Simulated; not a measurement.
# BaZn2Sb2 (P1): convergence with k mesh

Aim: find how far k mesh must go before the results for BaZn2Sb2 settle, at r2SCAN. This setting moves, with any that are tied to it; all else stays.

Everything below comes from runs of the program. Logs are shortened: lines on timing, memory, paths and dates and some standing lists are left out, and cuts for length are marked.

**1. The cell of the first run**

The typed cell holds 5 atoms: a = 11.044 Å, b = 11.044 Å, c = 11.044 Å, α = 155.43°, β = 155.43°, γ = 35.02°.

The cell comes from a database or a generator and needn't be the stable form of this composition.

The cell isn't the ideal one: atoms moved at random, drawn with an rms of 0.05 Å.

**2. With k mesh 2 × 2 × 3**

input.yaml reads:

```yaml
crystal:
  lattice:
    - [-2.349745, 2.349745, 10.53241]
    - [2.349745, -2.349745, 10.53241]
    - [2.349745, 2.349745, -10.53241]
  atoms:
    - { symbol: Ba, position: [0.880818, 0.862336, 0.00551] }
    - { symbol: Sb, position: [0.335577, 0.322194, -0.00433] }
    - { symbol: Sb, position: [0.684062, 0.687597, 0.007868] }
    - { symbol: Zn, position: [0.239628, 0.751692, 0.498374] }
    - { symbol: Zn, position: [0.751281, 0.250616, 0.505782] }
hamiltonian:
  xc: r2scan
  pseudopotentials: { kind: paw }
kpoints:
  mp_grid: { grid: [2, 2, 3] }
scf:
  occupations: { method: fermi_dirac, width: 0.05 }
output:
  forces: true
  stress: true
  eigenvalues: true
```

Potentials or basis: built-in PAW.

Run with:

```console
dft run input.yaml --threads 2 --pin off --max-ram 5632MiB --backend cpu --events-out ev --progress --plain --runs-dir out
```

Output:

```text
Warning: RAYON_NUM_THREADS=2 ignored (pool sized by the plan → 2); use --threads N
basis.fft_grid_basis auto: the FFT boxes are laid along the combinations [[1, 0, 1], [0, 1, 1], [0, 0, 1]] of the cell's own vectors, 4.699, 4.699 and 11.044 Å long. The dense box has 36×36×81 points. Along the cell's own vectors, as sized, it would have 81×81×81, 5.06 times as many. basis.fft_grid_basis: typed keeps the cell's own vectors: state it where this run's energies or levels are differenced outside the engine with another run's, or held beside a run that keeps those vectors.
Engine: dft, aarch64-unknown-linux-gnu
Pseudopotentials: kind: paw
Pseudopotential: Ba, paw, valence charge 10, recommended cutoff 500 eV (meta_gga), Ba.paw
Pseudopotential: Sb, paw, valence charge 15, recommended cutoff 500 eV (meta_gga), Sb.paw
Pseudopotential: Zn, paw, valence charge 12, recommended cutoff 500 eV (meta_gga), Zn.paw
Functional definition: r2SCAN
  parameter k0 = 0.174
  parameter k1 = 0.065
  parameter a1 = 4.9479
  exchange = r2scan_x(k0 = k0, k1 = k1, a1 = a1)
  correlation = r2scan_c
Crystal: 5 atoms, lattice volume = 232.610 Å³
Basis set: ecut = 500 eV, 5919 PW (Γ), FFT grids on a1+a3, a2+a3, a3, exchange–correlation on 144×144×324 points (64 copies of the dense FFT grid, shifted against one another)
Bands: 39, of which v1, the nominal top of the filled ones, is band 32 counted from 1 (31 counted from 0)
Symmetry: 1 space group operations
Space group: P1 (ITA 1), of the structure as read, at distance tolerance 6.2e-5 Å
k-points: 8 of 12 (time reversal used)
Non-local potential: Ba, projectors of the file, l = 0: 3, l = 1: 2, l = 2: 2, l = 3: 2
Non-local potential: Sb, projectors of the file, l = 0: 2, l = 1: 2, l = 2: 2, l = 3: 2
Non-local potential: Zn, projectors of the file, l = 0: 2, l = 1: 2, l = 2: 3, l = 3: 1
PAW form: soft (Blöchl's): semilocal exchange-correlation on the pseudo side does not see the compensation charge
PAW frozen core: Ba, regenerated for the run's functional (the file was generated under x = pbe(κ = 0.804, μ = 0.2195149727645171), c = pbe(β = 0.06672455060314922))
PAW frozen core: Sb, regenerated for the run's functional (the file was generated under x = pbe(κ = 0.804, μ = 0.2195149727645171), c = pbe(β = 0.06672455060314922))
PAW frozen core: Zn, regenerated for the run's functional (the file was generated under x = pbe(κ = 0.804, μ = 0.2195149727645171), c = pbe(β = 0.06672455060314922))
PAW one-centre angular grid: Ba, 302 points (default); XC on 160 Gauss nodes
PAW one-centre angular grid: Sb, 590 points (default); XC on 160 Gauss nodes
PAW one-centre angular grid: Zn, 590 points (default); XC on 261 of its mesh's 2673 points in the sphere
Initial density: superposition of atomic densities (neutral atoms: chi_scale 0, normalization atom), corrected by the library's trained network
Initial wavefunctions: pseudopotential atomic-orbital guess
Functional: x = r2scan, c = r2scan; τ floored in thin density (d = 2e-4 eV/Å³)
SCF iter   1: F=—  HF=-25616.406894 eV  |F-HF|=—  |Δ(HF+E_count)|=         —  Δρ=1.22e-2  dr2=2.22e0  dr2_τ=8.33e-3  ethr=1.77e-3  ⟨swp⟩=11.6  Hψ=1678  notcnv=0
preconditioner: auto → LDOS  [metal: Δε(μ)=0.046 eV  Ē_g=10.168 eV  σ=0.050 eV  W_gap=0.23  n_scr=42 (ndim 8)  ℏωp=15.8 eV  f_vac=0.369  D(μ)=1.58/eV (n_scr^D=2)  β→1.0]
SCF iter   2: F=—  HF=-25616.261104 eV  |F-HF|=—  |Δ(HF+E_count)|=   1.46e-1  Δρ=1.18e-2  dr2=6.26e-1  dr2_τ=6.58e-3  ethr=1.77e-3  ⟨swp⟩=4.5  Hψ=673  notcnv=0  defer=14
SCF iter   3: F=—  HF=-25616.113645 eV  |F-HF|=—  |Δ(HF+E_count)|=   1.47e-1  Δρ=5.60e-3  dr2=1.04e-1  dr2_τ=8.60e-4  ethr=9.78e-4  ⟨swp⟩=4.0  Hψ=721  notcnv=0  defer=12
SCF iter   4: F=—  HF=-25616.086055 eV  |F-HF|=—  |Δ(HF+E_count)|=   2.76e-2  Δρ=1.08e-3  dr2=1.63e-2  dr2_τ=6.67e-5  ethr=1.63e-4  ⟨swp⟩=2.8  Hψ=552  notcnv=0  defer=14
SCF iter   5: F=—  HF=-25616.083674 eV  |F-HF|=—  |Δ(HF+E_count)|=   2.38e-3  Δρ=4.99e-4  dr2=1.02e-3  dr2_τ=2.23e-5  ethr=2.55e-5  ⟨swp⟩=3.0  Hψ=550  notcnv=0  defer=14
SCF iter   6: F=—  HF=-25616.083431 eV  |F-HF|=—  |Δ(HF+E_count)|=   2.42e-4  Δρ=1.69e-4  dr2=6.96e-5  dr2_τ=1.92e-6  ethr=1.59e-6  ⟨swp⟩=2.0  Hψ=439  notcnv=0  defer=14
SCF iter   7: F=—  HF=-25616.083517 eV  |F-HF|=—  |Δ(HF+E_count)|=   8.63e-5  Δρ=5.58e-5  dr2=1.35e-5  dr2_τ=4.26e-7  ethr=1.09e-7  ⟨swp⟩=2.0  Hψ=531  notcnv=0  defer=14
SCF iter   8: F=—  HF=-25616.083521 eV  |F-HF|=—  |Δ(HF+E_count)|=   3.19e-6  Δρ=1.41e-5  dr2=6.23e-7  dr2_τ=3.32e-8  ethr=2.10e-8  ⟨swp⟩=2.0  Hψ=499  notcnv=0  defer=14
SCF iter   9: F=-25616.083521 eV  HF=-25616.083521 eV  |F-HF|=9.15e-8  |Δ(HF+E_count)|=   2.60e-7  Δρ=5.69e-6  dr2=4.93e-8  dr2_τ=1.92e-9  ethr=1.56e-10  ⟨swp⟩=13.8  Hψ=1805  notcnv=0
SCF 1 converged in 9 iterations: F = -25616.083521 eV  dr2 = 4.93e-8
SCF converged after 9 iterations
Free energy (F): -25616.083521 eV
Harris-Foulkes:  -25616.083521 eV  (|F-HF|=9.15e-8)
Internal energy: -25616.072218 eV  (E = F + TS)
E sigma→0 (E₀):  -25616.077870 eV
Entropy (-TS):   -0.011302 eV (-2.260 meV/atom)
Fermi energy:    3.934538 eV
--- Per-component energies (eV) ---
  E_band       = -680.049014
  E_kinetic    = 841.026661
  E_local      = -15098.154545  (includes V_loc(G=0)·N_el)
  E_nonlocal   = 2015.839781
  E_hartree    = 6930.968171
  E_xc         = -658.096181
  E_vxc        = -458.690982  (∫ρ·V_xc dr)
  E_paw        = -18155.107050  (= ΣΔE_a)
  E_vpaw       = -1869.493613  (= ΣTr[D̂ρ^β])
  E_aug_tail   = -0.000118  (compensation charges beyond the density's cutoff)
  E_vtau       = 27.487149  (kinetic-family band-sum trace: ∫τ·v_τ [+ j·A + Jᵃ·Aᵃ] dr)
  E_ewald      = -1493.266190
  E_core_change = 0.717252  (= ΣΔE_core)
  E_smearing   = -0.011302  (= −TS)
  E_closure    = 0.000000  (closes the sum)
  Σ components = -25616.083521   (vs F -25616.083521, Δ=0.00e0)
--- Forces (eV/Å), atoms counted from 1 ---
  atom   1  Ba     0.01246779    -0.17075252     0.12191203
  atom   2  Sb     0.09270903     0.09275878     0.11932932
  atom   3  Sb    -0.09460921    -0.13106861     0.16817037
  atom   4  Zn    -0.03577706     0.22928069    -0.17210426
  atom   5  Zn     0.02517365    -0.02019904    -0.23735137
  max |Σ_I F_I| component: 4.39e-5 eV/Å
--- Stress (GPa, compression-positive) ---
       -1.110562       0.140214       0.233186
        0.140214      -1.040224      -0.059529
        0.233186      -0.059529      -0.143356
  P = ⅓ Tr σ = -0.7647 GPa (-7.647 kbar)
--- Band table (eV; the first three rows and the last of 8) ---
  k-point 0: bands = ["-25.3849", "-25.1251", "-25.1121", "-25.1041", "-25.0951", "-25.0773", "-24.8416", "-24.8233", "-24.8212", "-24.8142", "-24.8048", "-10.3828", "-10.1569", "-10.1532", "-6.3234", "-5.4000", "-3.4909", "-3.4620", "-3.4584", "-3.4263", "-3.2986", "-3.2966", "-3.2483", "-3.2099", "-3.1115", "-3.0838", "0.4020", "1.8509", "1.8690", "2.7951", "3.4063", "3.9165", "3.9525", "5.3593", "5.3909", "6.2987", "7.2622", "7.3622", "7.3978"]
  k-point 1: bands = ["-25.3878", "-25.1099", "-25.1046", "-25.1035", "-25.0891", "-25.0871", "-24.8396", "-24.8238", "-24.8217", "-24.8148", "-24.8041", "-10.3542", "-10.2993", "-10.2910", "-5.5223", "-5.2436", "-3.4928", "-3.3950", "-3.3790", "-3.3337", "-3.3031", "-3.2849", "-3.2729", "-3.2372", "-3.2257", "-2.9769", "-0.4398", "-0.3640", "1.3200", "2.3135", "2.3632", "2.8259", "5.4127", "5.9721", "6.7432", "7.3880", "7.5104", "7.9493", "8.2309"]
  k-point 2: bands = ["-25.3693", "-25.1260", "-25.1104", "-25.1019", "-25.0927", "-25.0880", "-24.8402", "-24.8238", "-24.8214", "-24.8145", "-24.8044", "-10.4781", "-10.3322", "-10.1071", "-5.5230", "-5.2839", "-3.4088", "-3.3780", "-3.3477", "-3.3363", "-3.3191", "-3.3136", "-3.3034", "-3.2980", "-3.2145", "-3.0832", "-0.5570", "-0.2733", "2.1063", "2.6317", "2.7214", "3.1903", "5.3746", "5.4604", "6.4276", "6.8976", "7.0160", "7.1534", "7.4412"]
  k-point 7: bands = ["-25.3803", "-25.1220", "-25.1114", "-25.1042", "-25.0942", "-25.0813", "-24.8409", "-24.8234", "-24.8214", "-24.8144", "-24.8046", "-10.3699", "-10.2322", "-10.2019", "-6.0346", "-5.2901", "-3.4913", "-3.4255", "-3.4157", "-3.3846", "-3.3517", "-3.2917", "-3.2639", "-3.2420", "-3.1507", "-3.0045", "0.3304", "0.5279", "1.2530", "2.7998", "3.0943", "3.4595", "4.8560", "6.1656", "6.2420", "6.5948", "6.8836", "7.1615", "7.6452"]
```

It took 12 s on 2 threads of Arm Neoverse V2, shared host; peak memory 0.84 GiB.

Results:

```yaml
Free_energy: -25616.0835 eV
Pressure: -0.8 GPa
Largest_force: 0.289 eV/Å
```

**3. With k mesh 3 × 3 × 4**

Changes to input.yaml since step 2:

```diff
@@ -15,3 +15,3 @@
 kpoints:
-  mp_grid: { grid: [2, 2, 3] }
+  mp_grid: { grid: [3, 3, 4] }
 scf:
```

Potentials or basis: built-in PAW.

Run with:

```console
dft run input.yaml --threads 2 --pin off --max-ram 5632MiB --backend cpu --events-out ev --progress --plain --runs-dir out
```

It took 22 s on 2 threads of Arm Neoverse V2, shared host; peak memory 0.89 GiB.

What came out:

```
Free energy            : -25616.0232 eV
Pressure               : -0.8 GPa
Largest force          : 0.288 eV/Å
Band gap on the k mesh : none (metal or under the smearing width)
```

**4. With k mesh 4 × 4 × 5**

Changes to input.yaml since step 3:

```diff
@@ -15,3 +15,3 @@
 kpoints:
-  mp_grid: { grid: [3, 3, 4] }
+  mp_grid: { grid: [4, 4, 5] }
 scf:
```

Run with:

```console
dft run input.yaml --threads 2 --pin off --max-ram 5632MiB --backend cpu --events-out ev --progress --plain --runs-dir out
```

It took 42 s on 2 threads of Arm Neoverse V2, shared host; peak memory 0.98 GiB.

Results:

| Property | Result |
| --- | --- |
| Free energy | -25616.0168 eV |
| Pressure | -0.7 GPa |
| Largest force | 0.314 eV/Å |
| Band gap on the k mesh | none (metal or under the smearing width) |

**5. With k mesh 4 × 4 × 6**

Changes to input.yaml since step 4:

```diff
@@ -15,3 +15,3 @@
 kpoints:
-  mp_grid: { grid: [4, 4, 5] }
+  mp_grid: { grid: [4, 4, 6] }
 scf:
```

Run with:

```console
dft run input.yaml --threads 2 --pin off --max-ram 5632MiB --backend cpu --events-out ev --progress --plain --runs-dir out
```

It took 50 s on 2 threads of Arm Neoverse V2, shared host; peak memory 1 GiB.

Results:

```yaml
Free_energy: -25616.0171 eV
Pressure: -0.8 GPa
Largest_force: 0.315 eV/Å
Band_gap_on_the_k_mesh: none (metal or under the smearing width)
```

**6. With k mesh 5 × 5 × 7**

Changes to input.yaml since step 5:

```diff
@@ -15,3 +15,3 @@
 kpoints:
-  mp_grid: { grid: [4, 4, 6] }
+  mp_grid: { grid: [5, 5, 7] }
 scf:
```

Potentials or basis: built-in PAW.

Run with:

```console
dft run input.yaml --threads 2 --pin off --max-ram 5632MiB --backend cpu --events-out ev --progress --plain --runs-dir out
```

Run time: 85 s. Hardware: 2 threads of Arm Neoverse V2, shared host; peak memory 1.3 GiB.

It converged, with:

| Quantity | Value |
| --- | --- |
| Free energy | -25616.0126 eV |
| Pressure | -0.7 GPa |
| Largest force | 0.323 eV/Å |
| Band gap on the k mesh | none (metal or under the smearing width) |

**7. With k mesh 7 × 7 × 9**

Changes to input.yaml since step 6:

```diff
@@ -15,3 +15,3 @@
 kpoints:
-  mp_grid: { grid: [5, 5, 7] }
+  mp_grid: { grid: [7, 7, 9] }
 scf:
```

Run with:

```console
dft run input.yaml --threads 2 --pin off --max-ram 5632MiB --backend cpu --events-out ev --progress --plain --runs-dir out
```

It took 3.3 min on 2 threads of Arm Neoverse V2, shared host; peak memory 2.1 GiB.

The run converged. Its results:

| Quantity | Value |
| --- | --- |
| Free energy | -25616.0137 eV |
| Pressure | -0.7 GPa |
| Largest force | 0.316 eV/Å |
| Band gap on the k mesh | none (metal or under the smearing width) |

**8. With k mesh 8 × 8 × 11**

Changes to input.yaml since step 7:

```diff
@@ -15,3 +15,3 @@
 kpoints:
-  mp_grid: { grid: [7, 7, 9] }
+  mp_grid: { grid: [8, 8, 11] }
 scf:
```

Run with:

```console
dft run input.yaml --threads 2 --pin off --max-ram 5632MiB --backend cpu --events-out ev --progress --plain --runs-dir out
```

Run time: 5.2 min. Hardware: 2 threads of Arm Neoverse V2, shared host; peak memory 2.9 GiB.

Results (log left out):

```yaml
Free_energy: -25616.0142 eV
Pressure: -0.7 GPa
Largest_force: 0.314 eV/Å
Band_gap_on_the_k_mesh: none (metal or under the smearing width)
```

**9. With k mesh 10 × 10 × 13**

Changes to input.yaml since step 8:

```diff
@@ -15,3 +15,3 @@
 kpoints:
-  mp_grid: { grid: [8, 8, 11] }
+  mp_grid: { grid: [10, 10, 13] }
 scf:
```

Potentials or basis: built-in PAW.

Run with:

```console
dft run input.yaml --threads 2 --pin off --max-ram 5632MiB --backend cpu --events-out ev --progress --plain --runs-dir out
```

It took 8 min on 2 threads of Arm Neoverse V2, shared host.

The run was cut off at its time limit.

**10. Summary**

```csv
k mesh,"energy less the tightest run, at zero smearing (meV/atom)",largest force (eV/Å),SCF cycles,CPU time (s),peak memory (GiB)
2 × 2 × 3,-13.44,0.289,9,23,0.84
3 × 3 × 4,-1.92,0.288,9,43,0.89
4 × 4 × 5,-0.72,0.314,9,84,0.98
4 × 4 × 6,-0.82,0.315,9,99,1
5 × 5 × 7,0.15,0.323,9,170,1.3
7 × 7 × 9,0.16,0.316,9,390,2.1
8 × 8 × 11,0.00,0.314,9,620,2.9
10 × 10 × 13,timed out after 480 s,-,-,-,-
```

Against the tightest run, the energy stays within 1 meV/atom from 4 × 4 × 5 on; the largest force stays within 0.005 eV/Å from 7 × 7 × 9 on. Meshes of other sizes hit other points, so gaps and Fermi surfaces needn't settle smoothly. The tightest run that finished is the yardstick and may itself not be fully converged.

Caveats: the PAW data sets come from PBE, with cores solved anew for the run's functional, which leaves a small shift of forces and pressure.
